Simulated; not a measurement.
Theory: DFT PBE, scalar-relativistic, plane waves, PAW. All cells share a 420 eV cutoff and Γ-centred k meshes spaced at most 0.3 Å⁻¹ (0.19 for metals, 2π included).

Temperature and zero-point effects are left out. Larger cells and other orderings weren't all tried, so the list isn't exhaustive. The k mesh leaves about 4 meV/atom of noise in metals. Spin–orbit coupling is left out. No run is spin-polarised.

5 distinct structures were compared, and only named types are asked about.

Task: Which is lower for TePb, the caesium chloride or the nickel arsenide (Pb on Ni sites) structure, and by how much?

Result: The nickel arsenide (Pb on Ni sites) structure, by 194 meV/atom. It takes 36.0 Å³/atom against 32.0.

Task: Which is lower for TePb, the caesium chloride or the tungsten carbide structure, and by how much?

Result: The tungsten carbide structure, by 110 meV/atom. It takes 36.0 Å³/atom against 32.0.

Task: Which is lower for TePb, the nickel arsenide (Pb on Ni sites) or the rock salt structure, and by how much?

Result: The rock salt structure, by 34 meV/atom. It takes 35.4 Å³/atom against 36.0.

Timing: 12 of the runs behind this (PBE cell relaxation; inputs of 2 to 8 atoms) needed 3.6 s to 4.6 min of wall time each (median 53 s), on 1 to 4 threads of various AMD EPYC, Arm Neoverse and Intel Xeon processors (where recorded). Some hosts were shared with other jobs. The program was a development build.
